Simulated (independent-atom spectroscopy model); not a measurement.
Simulated microprobe data: single-scattering Monte Carlo (8000 tracks, Dirac elastic cross sections, Joy-Luo stopping), k-ratios against notional pure-element standards, absorption on the way out, no fluorescence or Coster-Kronig feeding. H to Be give no line.

Task: At 15 keV and take-off angle 52.5° a compound of density 8.519 g/cm³ gives the k-ratios Ho Lα 0.395, Cu Kα 0.188, As Lα 0.336. It holds only these elements. What is its simplest formula?

Result: The composition follows by iterating the matrix correction: HoCuAs₂, with mass fractions Ho 43.6 %, Cu 16.8 %, As 39.6 %. The matrix corrections, mass fraction over k-ratio, are Ho 1.10, Cu 0.89, As 1.18; the escaping fractions of the generated X-rays are Ho 0.98, Cu 0.99, As 0.63.

Run: 0.53 s of CPU time on 1 thread of Intel(R) Xeon(R) Processor @ 2.60GHz (shared host), peak memory 0.87 GiB. The time includes the standards where they had not yet been cached.
